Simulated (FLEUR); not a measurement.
# CuAu3 (Pm-3m) in FLEUR: notebook

The runs below take CuAu3 through band structure, equation of state, with r2SCAN.

Program: FLEUR MaX-R8.1 (later development tree). These are calculated values, not measurements. Logs are shortened: lines on timing, memory, paths and dates and some standing lists are left out, and cuts for length are marked.

## 1. Starting point

It takes space group Pm-3m (No. 221, cubic). The conventional cell has a = 3.980 Å, b = 3.980 Å, c = 3.980 Å, α = 90.00°, β = 90.00°, γ = 90.00°. Au (site symmetry 4/mmm) is surrounded by 8 Au at 2.81 Å and 4 Cu at 2.81 Å. Cu (site symmetry m-3m) is surrounded by 12 Au at 2.81 Å.

## 2. Band structure, r2SCAN

inp.xml

```xml
<?xml version="1.0" encoding="UTF-8" standalone="no"?>
<fleurInput fleurInputVersion="0.39">
   <comment>
      CuAu3                                                                                               
   </comment>
   <calculationSetup>
      <cutoffs Kmax="4.1" Gmax="12.7" GmaxXC="12.7" numbands="0"/>
      <scfLoop itmax="80" minDistance="0.0001" maxIterBroyd="30" imix="Anderson" alpha="0.05" precondParam="0.0" spinf="2.0" sdNocoIR="T"/>
      <coreElectrons ctail="F" frcor="F" kcrel="0" coretail_lmax="0"/>
      <xcFunctional name="LibXC" relativisticCorrections="F">
         <LibXCName exchange="mgga_x_r2scan" correlation="mgga_c_r2scan"/>
         <AuxGGA exchange="117" correlation="130"/>
      </xcFunctional>
      <magnetism jspins="1"/>
      <soc l_soc="F" theta="0.0" phi="0.0" spav="F"/>
      <expertModes spex="0" secvar="F"/>
      <geometryOptimization l_f="F" forcealpha="1.0" forcemix="BFGS" epsdisp="0.00001" epsforce="0.00001"/>
      <ldaU l_linMix="F" mixParam="0.05" spinf="1.0"/>
   </calculationSetup>
   <cell>
      <bzIntegration valenceElectrons="76.0" mode="hist" fermiSmearingEnergy="0.00183747">
         <kPointListSelection listName="default-1"/>
         <!-- k-points included here -->
         <xi:include xmlns:xi="http://www.w3.org/2001/XInclude" href="kpts.xml"> </xi:include>
      </bzIntegration>
      <!-- symmetry operations included here -->
[... 36 lines left out ...]
         <lo type="SCLO" l="1" n="3" eDeriv="1"/>
         <lo type="SCLO" l="2" n="3" eDeriv="2"/>
         <lo type="SCLO" l="3" n="4" eDeriv="2"/>
      </species>
   </atomSpecies>
   <atomGroups>
      <atomGroup species="Gold (Au)">
         <relPos label="                   1">1.000/2.000 1.000/2.000 .0000000000</relPos>
         <relPos label="                   2">1.000/2.000 .0000000000 1.000/2.000</relPos>
         <relPos label="                   3">.0000000000 1.000/2.000 1.000/2.000</relPos>
         <force calculate="T" relaxXYZ="TTT"/>
      </atomGroup>
      <atomGroup species="Copper (Cu)">
         <relPos label="                   4">.0000000000 .0000000000 .0000000000</relPos>
         <force calculate="T" relaxXYZ="TTT"/>
      </atomGroup>
   </atomGroups>
   <output dos="F" band="F" slice="F">
      <checks vchk="F" cdinf="F"/>
      <bandDOS minEnergy="-.5*Htr" maxEnergy="0.5*Htr" sigma="0.015" storeEVData="T"/>
      <vacuumDOS vacdos="F" integ="F" star="F" nstars="0" locx1="0.0" locy1="0.0" locx2="0.0" locy2="0.0" nstm="0" tworkf="0.0"/>
      <unfoldingBand unfoldBand="F" supercellX="1" supercellY="1" supercellZ="1"/>
      <plotting iplot="0" polar="F">
         <plot TwoD="T" vec1="  1.0  0.0  0.0" vec2="  0.0  1.0  0.0" vec3="  0.0  0.0  1.0" zero="  0.0  0.0  0.0" file="plot"/>
      </plotting>
      <chargeDensitySlicing numkpt="0" minEigenval="0.0" maxEigenval="0.0" nnne="0" pallst="F"/>
      <specialOutput eonly="F"/>
      <moessbauerParams electricFieldGradient="T" isomerShift="T" coreHyperfine="T" valenceHyperfine="T"/>
      <magneticCircularDichroism mcd="F" energyLo="-10.0" energyUp="0.0"/>
   </output>
  <!-- We include the file relax.xml here to enable relaxations (see documentation) -->
  <xi:include xmlns:xi="http://www.w3.org/2001/XInclude" href="relax.xml"> <xi:fallback/> </xi:include>
</fleurInput>
```

crystal.txt

```
CuAu3
&input cartesian=F /
3.9800000000  0.0000000000  0.0000000000
0.0000000000  3.9800000000  0.0000000000
0.0000000000  0.0000000000  3.9800000000
1.8897261246
1.0 1.0 1.0

4
79 0.5000000000  0.5000000000  0.0000000000
79 0.5000000000  0.0000000000  0.5000000000
79 0.0000000000  0.5000000000  0.5000000000
29 0.0000000000  0.0000000000  0.0000000000

&kpt div1=7 div2=7 div3=7 gamma=T /
```

inp.xml (bands)

```
<?xml version="1.0" encoding="UTF-8" standalone="no"?>
<fleurInput fleurInputVersion="0.39">
   <comment>
      CuAu3                                                                                               
   </comment>
   <calculationSetup>
      <cutoffs Kmax="4.1" Gmax="12.7" GmaxXC="12.7" numbands="0"/>
      <scfLoop itmax="80" minDistance="0.0001" maxIterBroyd="30" imix="Anderson" alpha="0.05" precondParam="0.0" spinf="2.0" sdNocoIR="T"/>
      <coreElectrons ctail="F" frcor="F" kcrel="0" coretail_lmax="0"/>
      <xcFunctional name="LibXC" relativisticCorrections="F">
         <LibXCName exchange="mgga_x_r2scan" correlation="mgga_c_r2scan"/>
         <AuxGGA exchange="117" correlation="130"/>
      </xcFunctional>
      <magnetism jspins="1"/>
      <soc l_soc="F" theta="0.0" phi="0.0" spav="F"/>
      <expertModes spex="0" secvar="F"/>
      <geometryOptimization l_f="F" forcealpha="1.0" forcemix="BFGS" epsdisp="0.00001" epsforce="0.00001"/>
      <ldaU l_linMix="F" mixParam="0.05" spinf="1.0"/>
   </calculationSetup>
   <cell>
      <bzIntegration valenceElectrons="76.0" mode="hist" fermiSmearingEnergy="0.00183747">
         <kPointListSelection listName="path-1"/>
         <!-- k-points included here -->
         <xi:include xmlns:xi="http://www.w3.org/2001/XInclude" href="kpts.xml"> </xi:include>
      </bzIntegration>
      <!-- symmetry operations included here -->
[... 35 lines left out ...]
         <lo type="SCLO" l="1" n="3" eDeriv="0"/>
         <lo type="SCLO" l="1" n="3" eDeriv="1"/>
         <lo type="SCLO" l="2" n="3" eDeriv="2"/>
         <lo type="SCLO" l="3" n="4" eDeriv="2"/>
      </species>
   </atomSpecies>
   <atomGroups>
      <atomGroup species="Gold (Au)">
         <relPos label="                   1">1.000/2.000 1.000/2.000 .0000000000</relPos>
         <relPos label="                   2">1.000/2.000 .0000000000 1.000/2.000</relPos>
         <relPos label="                   3">.0000000000 1.000/2.000 1.000/2.000</relPos>
         <force calculate="T" relaxXYZ="TTT"/>
      </atomGroup>
      <atomGroup species="Copper (Cu)">
         <relPos label="                   4">.0000000000 .0000000000 .0000000000</relPos>
         <force calculate="T" relaxXYZ="TTT"/>
      </atomGroup>
   </atomGroups>
   <output dos="F" band="T" slice="F">
      <checks vchk="F" cdinf="F"/>
      <bandDOS minEnergy="-.5*Htr" maxEnergy="0.5*Htr" sigma="0.015" storeEVData="T"/>
      <vacuumDOS vacdos="F" integ="F" star="F" nstars="0" locx1="0.0" locy1="0.0" locx2="0.0" locy2="0.0" nstm="0" tworkf="0.0"/>
      <unfoldingBand unfoldBand="F" supercellX="1" supercellY="1" supercellZ="1"/>
      <plotting iplot="0" polar="F">
         <plot TwoD="T" vec1="  1.0  0.0  0.0" vec2="  0.0  1.0  0.0" vec3="  0.0  0.0  1.0" zero="  0.0  0.0  0.0" file="plot"/>
      </plotting>
      <chargeDensitySlicing numkpt="0" minEigenval="0.0" maxEigenval="0.0" nnne="0" pallst="F"/>
      <specialOutput eonly="F"/>
      <moessbauerParams electricFieldGradient="T" isomerShift="T" coreHyperfine="T" valenceHyperfine="T"/>
      <magneticCircularDichroism mcd="F" energyLo="-10.0" energyUp="0.0"/>
   </output>
  <!-- We include the file relax.xml here to enable relaxations (see documentation) -->
  <xi:include xmlns:xi="http://www.w3.org/2001/XInclude" href="relax.xml"> <xi:fallback/> </xi:include>
</fleurInput>
```

Potentials or basis: all-electron, FLAPW.

Started as:

```console
> inpgen -f crystal.txt -profile fastHighL
> # inp.xml edited to the form shown
> fleur_MPI
> fleur_MPI   # second run, on inp.xml (bands)
```

The log of the run:

```text
Welcome to FLEUR        (www.flapw.de)
      MaX-Release 8.1          (www.max-centre.eu)
 func_ids         498         497         498         497
 MetaGGA potential functional detected - V_tau will be computed
 Auxiliary Potential for radial basis: exchange=         117  correlation=         130
The functional 'Re-regularized SCAN exchange by Furness et al' is an exchange functional, it belongs to the 'MGGA' family and is defined in the reference(s):
[1] J. W. Furness, A. D. Kaplan, J. Ning, J. P. Perdew, and J. Sun.,  J. Phys. Chem. Lett. 11, 8208-8215 (2020)
[2] J. W. Furness, A. D. Kaplan, J. Ning, J. P. Perdew, and J. Sun.,  J. Phys. Chem. Lett. 11, 9248-9248 (2020)
The functional 'Re-regularized SCAN correlation by Furness et al' is a correlation functional, it belongs to the 'MGGA' family and is defined in the reference(s):
[1] J. W. Furness, A. D. Kaplan, J. Ning, J. P. Perdew, and J. Sun.,  J. Phys. Chem. Lett. 11, 8208-8215 (2020)
[2] J. W. Furness, A. D. Kaplan, J. Ning, J. P. Perdew, and J. Sun.,  J. Phys. Chem. Lett. 11, 9248-9248 (2020)
 Using same functional for VXC and EXC

 ========== k-point set info ==========
 Selected k-point list: default-1
 k-point list type: mesh
 7 x 7 x 7
 Number of k points: 20

 ------------Calculation Setup---------------------------
 Number of MPI-tasks      :            1
 Number of PE/node        :            1
 Number of OMP-threads    :            1
 Most efficient MPI parallelization for:
           1           2           4           5          10          20
 Additional eigenvalue parallelization possible
 Number of basis functions:          645
 Approximate size of matrices (H+S) per k-point:         0.006 GB
 --------------------------------------------------------
The functional 'Hammer, Hansen, and Norskov' is an exchange functional, it belongs to the 'GGA' family and is defined in the reference(s):
[1] B. Hammer, L. B. Hansen, and J. K. Nørskov.,  Phys. Rev. B 59, 7413 (1999)
The functional 'Perdew, Burke & Ernzerhof' is a correlation functional, it belongs to the 'GGA' family and is defined in the reference(s):
[1] J. P. Perdew, K. Burke, and M. Ernzerhof.,  Phys. Rev. Lett. 77, 3865 (1996)
[2] J. P. Perdew, K. Burke, and M. Ernzerhof.,  Phys. Rev. Lett. 78, 1396 (1997)
 Using same functional for VXC and EXC
 Using auxiliary GGA potential for the first iteration of MetaGGA calculation.
 Reset of history
 Reset of history
 Iteration:     1   Distance:      62.16112627 me/bohr^3
The functional 'Hammer, Hansen, and Norskov' is an exchange functional, it belongs to the 'GGA' family and is defined in the reference(s):
[1] B. Hammer, L. B. Hansen, and J. K. Nørskov.,  Phys. Rev. B 59, 7413 (1999)
The functional 'Perdew, Burke & Ernzerhof' is a correlation functional, it belongs to the 'GGA' family and is defined in the reference(s):
[1] J. P. Perdew, K. Burke, and M. Ernzerhof.,  Phys. Rev. Lett. 77, 3865 (1996)
[2] J. P. Perdew, K. Burke, and M. Ernzerhof.,  Phys. Rev. Lett. 78, 1396 (1997)
 Using same functional for VXC and EXC
 Iteration:     2   Distance:      58.01399413 me/bohr^3
The functional 'Hammer, Hansen, and Norskov' is an exchange functional, it belongs to the 'GGA' family and is defined in the reference(s):
[1] B. Hammer, L. B. Hansen, and J. K. Nørskov.,  Phys. Rev. B 59, 7413 (1999)
The functional 'Perdew, Burke & Ernzerhof' is a correlation functional, it belongs to the 'GGA' family and is defined in the reference(s):
[1] J. P. Perdew, K. Burke, and M. Ernzerhof.,  Phys. Rev. Lett. 77, 3865 (1996)
[2] J. P. Perdew, K. Burke, and M. Ernzerhof.,  Phys. Rev. Lett. 78, 1396 (1997)
 Using same functional for VXC and EXC
 Iteration:     3   Distance:      55.03880165 me/bohr^3
The functional 'Hammer, Hansen, and Norskov' is an exchange functional, it belongs to the 'GGA' family and is defined in the reference(s):
[1] B. Hammer, L. B. Hansen, and J. K. Nørskov.,  Phys. Rev. B 59, 7413 (1999)
The functional 'Perdew, Burke & Ernzerhof' is a correlation functional, it belongs to the 'GGA' family and is defined in the reference(s):
[1] J. P. Perdew, K. Burke, and M. Ernzerhof.,  Phys. Rev. Lett. 77, 3865 (1996)
[2] J. P. Perdew, K. Burke, and M. Ernzerhof.,  Phys. Rev. Lett. 78, 1396 (1997)
 Using same functional for VXC and EXC
 Iteration:     4   Distance:      11.10004807 me/bohr^3
The functional 'Hammer, Hansen, and Norskov' is an exchange functional, it belongs to the 'GGA' family and is defined in the reference(s):
[1] B. Hammer, L. B. Hansen, and J. K. Nørskov.,  Phys. Rev. B 59, 7413 (1999)
The functional 'Perdew, Burke & Ernzerhof' is a correlation functional, it belongs to the 'GGA' family and is defined in the reference(s):
[1] J. P. Perdew, K. Burke, and M. Ernzerhof.,  Phys. Rev. Lett. 77, 3865 (1996)
[2] J. P. Perdew, K. Burke, and M. Ernzerhof.,  Phys. Rev. Lett. 78, 1396 (1997)
 Using same functional for VXC and EXC
 Iteration:     5   Distance:       3.05683426 me/bohr^3
The functional 'Hammer, Hansen, and Norskov' is an exchange functional, it belongs to the 'GGA' family and is defined in the reference(s):
[1] B. Hammer, L. B. Hansen, and J. K. Nørskov.,  Phys. Rev. B 59, 7413 (1999)
The functional 'Perdew, Burke & Ernzerhof' is a correlation functional, it belongs to the 'GGA' family and is defined in the reference(s):
[1] J. P. Perdew, K. Burke, and M. Ernzerhof.,  Phys. Rev. Lett. 77, 3865 (1996)
[2] J. P. Perdew, K. Burke, and M. Ernzerhof.,  Phys. Rev. Lett. 78, 1396 (1997)
 Using same functional for VXC and EXC
 Iteration:     6   Distance:       1.91854635 me/bohr^3
The functional 'Hammer, Hansen, and Norskov' is an exchange functional, it belongs to the 'GGA' family and is defined in the reference(s):
[1] B. Hammer, L. B. Hansen, and J. K. Nørskov.,  Phys. Rev. B 59, 7413 (1999)
The functional 'Perdew, Burke & Ernzerhof' is a correlation functional, it belongs to the 'GGA' family and is defined in the reference(s):
[1] J. P. Perdew, K. Burke, and M. Ernzerhof.,  Phys. Rev. Lett. 77, 3865 (1996)
[2] J. P. Perdew, K. Burke, and M. Ernzerhof.,  Phys. Rev. Lett. 78, 1396 (1997)
 Using same functional for VXC and EXC
[... 40 lines left out ...]
[2] J. P. Perdew, K. Burke, and M. Ernzerhof.,  Phys. Rev. Lett. 78, 1396 (1997)
 Using same functional for VXC and EXC
 Iteration:    13   Distance:       0.02651704 me/bohr^3
The functional 'Hammer, Hansen, and Norskov' is an exchange functional, it belongs to the 'GGA' family and is defined in the reference(s):
[1] B. Hammer, L. B. Hansen, and J. K. Nørskov.,  Phys. Rev. B 59, 7413 (1999)
The functional 'Perdew, Burke & Ernzerhof' is a correlation functional, it belongs to the 'GGA' family and is defined in the reference(s):
[1] J. P. Perdew, K. Burke, and M. Ernzerhof.,  Phys. Rev. Lett. 77, 3865 (1996)
[2] J. P. Perdew, K. Burke, and M. Ernzerhof.,  Phys. Rev. Lett. 78, 1396 (1997)
 Using same functional for VXC and EXC
 Iteration:    14   Distance:       0.00231589 me/bohr^3
The functional 'Hammer, Hansen, and Norskov' is an exchange functional, it belongs to the 'GGA' family and is defined in the reference(s):
[1] B. Hammer, L. B. Hansen, and J. K. Nørskov.,  Phys. Rev. B 59, 7413 (1999)
The functional 'Perdew, Burke & Ernzerhof' is a correlation functional, it belongs to the 'GGA' family and is defined in the reference(s):
[1] J. P. Perdew, K. Burke, and M. Ernzerhof.,  Phys. Rev. Lett. 77, 3865 (1996)
[2] J. P. Perdew, K. Burke, and M. Ernzerhof.,  Phys. Rev. Lett. 78, 1396 (1997)
 Using same functional for VXC and EXC
 Iteration:    15   Distance:       0.00059120 me/bohr^3
The functional 'Hammer, Hansen, and Norskov' is an exchange functional, it belongs to the 'GGA' family and is defined in the reference(s):
[1] B. Hammer, L. B. Hansen, and J. K. Nørskov.,  Phys. Rev. B 59, 7413 (1999)
The functional 'Perdew, Burke & Ernzerhof' is a correlation functional, it belongs to the 'GGA' family and is defined in the reference(s):
[1] J. P. Perdew, K. Burke, and M. Ernzerhof.,  Phys. Rev. Lett. 77, 3865 (1996)
[2] J. P. Perdew, K. Burke, and M. Ernzerhof.,  Phys. Rev. Lett. 78, 1396 (1997)
 Using same functional for VXC and EXC
 Iteration:    16   Distance:       0.00049897 me/bohr^3
The functional 'Hammer, Hansen, and Norskov' is an exchange functional, it belongs to the 'GGA' family and is defined in the reference(s):
[1] B. Hammer, L. B. Hansen, and J. K. Nørskov.,  Phys. Rev. B 59, 7413 (1999)
The functional 'Perdew, Burke & Ernzerhof' is a correlation functional, it belongs to the 'GGA' family and is defined in the reference(s):
[1] J. P. Perdew, K. Burke, and M. Ernzerhof.,  Phys. Rev. Lett. 77, 3865 (1996)
[2] J. P. Perdew, K. Burke, and M. Ernzerhof.,  Phys. Rev. Lett. 78, 1396 (1997)
 Using same functional for VXC and EXC
 Iteration:    17   Distance:       0.00001914 me/bohr^3

 ********************************************************************
 Run finished successfully
 Stop message:
   all done
 ********************************************************************
```

Run time: 2.2 min. Hardware: 1 thread of Arm Neoverse V1, shared host; peak memory 0.1 GiB.

What came out:

```yaml
Free_energy: -1599856.3130 eV
Band_gap_along_the_path: none (metal or under the smearing width)
Valence_electrons_inside_the_program's_atomic_spheres: Au 17.39; Cu 18.26 (radii Au 2.46, Cu 2.46 bohr)
```

Levels at the corners of the path, in eV from the Fermi level:
```tsv
point	band 35	band 36	band 37	band 38	band 39	band 40	band 41	band 42
Γ	-1.51	-1.51	-1.51	1.22	1.22	1.22	6.29	6.29
X	-2.17	-1.99	-1.65	-1.51	5.68	5.97	6.28	6.28
M	-2.20	-2.20	-0.75	-0.11	-0.03	-0.03	8.91	9.48
Γ	-1.51	-1.51	-1.51	1.22	1.22	1.22	6.29	6.29
R	-1.69	-1.69	-0.89	-0.87	-0.87	-0.87	3.19	3.19
X	-2.17	-1.99	-1.65	-1.51	5.68	5.97	6.28	6.28
M	-2.20	-2.20	-0.75	-0.11	-0.03	-0.03	8.91	9.48
R	-1.69	-1.69	-0.89	-0.87	-0.87	-0.87	3.19	3.19
```

Core levels (eV from the Fermi level):
```
atom                                                                                                                                                                                                                                     levels
1 Au  1s1/2 -80657.3, 2s1/2 -14217.3, 2p1/2 -13630.2, 2p3/2 -11794.4, 3s1/2 -3353.3, 3p1/2 -3090.0, 3p3/2 -2684.9, 4s1/2 -725.8, 3d3/2 -2249.2, 3d5/2 -2162.2, 4p1/2 -613.6, 4p3/2 -516.5, 4d3/2 -333.3, 4d5/2 -315.2, 4f5/2 -80.3, 4f7/2 -76.5
2 Au  1s1/2 -80657.3, 2s1/2 -14217.3, 2p1/2 -13630.2, 2p3/2 -11794.4, 3s1/2 -3353.3, 3p1/2 -3090.0, 3p3/2 -2684.9, 4s1/2 -725.8, 3d3/2 -2249.2, 3d5/2 -2162.2, 4p1/2 -613.6, 4p3/2 -516.5, 4d3/2 -333.3, 4d5/2 -315.2, 4f5/2 -80.3, 4f7/2 -76.5
3 Au  1s1/2 -80657.3, 2s1/2 -14217.3, 2p1/2 -13630.2, 2p3/2 -11794.4, 3s1/2 -3353.3, 3p1/2 -3090.0, 3p3/2 -2684.9, 4s1/2 -725.8, 3d3/2 -2249.2, 3d5/2 -2162.2, 4p1/2 -613.6, 4p3/2 -516.5, 4d3/2 -333.3, 4d5/2 -315.2, 4f5/2 -80.3, 4f7/2 -76.5
4 Cu                                                                                                                                                                                   1s1/2 -8846.5, 2s1/2 -1059.0, 2p1/2 -927.0, 2p3/2 -906.5
```

Caveat: the meta-GGA is that of a development version, with a GGA for the radial functions and cores and without core tails; spin-orbit coupling is left out, which moves the levels of the heavy elements.

## 3. Equation of state, r2SCAN, 14.82 Å³/atom (volume scaled by 0.94)

Changes to inp.xml since step 2:

```diff
@@ -27,3 +27,3 @@
       <xi:include xmlns:xi="http://www.w3.org/2001/XInclude" href="sym.xml"> </xi:include>
-      <bulkLattice scale="1.0">
+      <bulkLattice scale="0.9795861087">
          <bravaisMatrix>
@@ -37,3 +37,3 @@
       <species name="Gold (Au)" element="Au" atomicNumber="79">
-         <mtSphere radius="2.46" gridPoints="813" logIncrement="0.016"/>
+         <mtSphere radius="2.39" gridPoints="813" logIncrement="0.016"/>
          <atomicCutoffs lmax="10" lnonsphr="10"/>
@@ -52,3 +52,3 @@
       <species name="Copper (Cu)" element="Cu" atomicNumber="29">
-         <mtSphere radius="2.46" gridPoints="813" logIncrement="0.015"/>
+         <mtSphere radius="2.39" gridPoints="813" logIncrement="0.015"/>
          <atomicCutoffs lmax="10" lnonsphr="10"/>
```

Potentials or basis: all-electron, FLAPW.

Started as:

```console
> inpgen -f crystal.txt -profile fastHighL
> # inp.xml edited to the form shown
> fleur_MPI
```

Run time: 1.7 min. Hardware: 1 thread of Arm Neoverse V1, shared host; peak memory 0.09 GiB.

Results (log left out):

- Free energy: -1599856.0735 eV
- Band gap on the k mesh: none (metal or under the smearing width)
- Valence electrons inside the program's atomic spheres: Au 17.22; Cu 18.21 (radii Au 2.39, Cu 2.39 bohr)

Caveat: the meta-GGA is that of a development version, with a GGA for the radial functions and cores and without core tails.

## 4. Equation of state, r2SCAN, 15.13 Å³/atom (volume scaled by 0.96)

Changes to inp.xml since step 3:

```diff
@@ -27,3 +27,3 @@
       <xi:include xmlns:xi="http://www.w3.org/2001/XInclude" href="sym.xml"> </xi:include>
-      <bulkLattice scale="0.9795861087">
+      <bulkLattice scale="0.9864848297">
          <bravaisMatrix>
```

Started as:

```console
> inpgen -f crystal.txt -profile fastHighL
> # inp.xml edited to the form shown
> fleur_MPI
```

Run time: 1.7 min. Hardware: 1 thread of Arm Neoverse V1, shared host; peak memory 0.1 GiB.

It converged, with:

```
Free energy                                           : -1599856.1830 eV
Band gap on the k mesh                                : none (metal or under the smearing width)
Valence electrons inside the program's atomic spheres : Au 17.20; Cu 18.18 (radii Au 2.39, Cu 2.39 bohr)
```

Caveat: the meta-GGA is that of a development version, with a GGA for the radial functions and cores and without core tails.

[end of part 1 of 2]
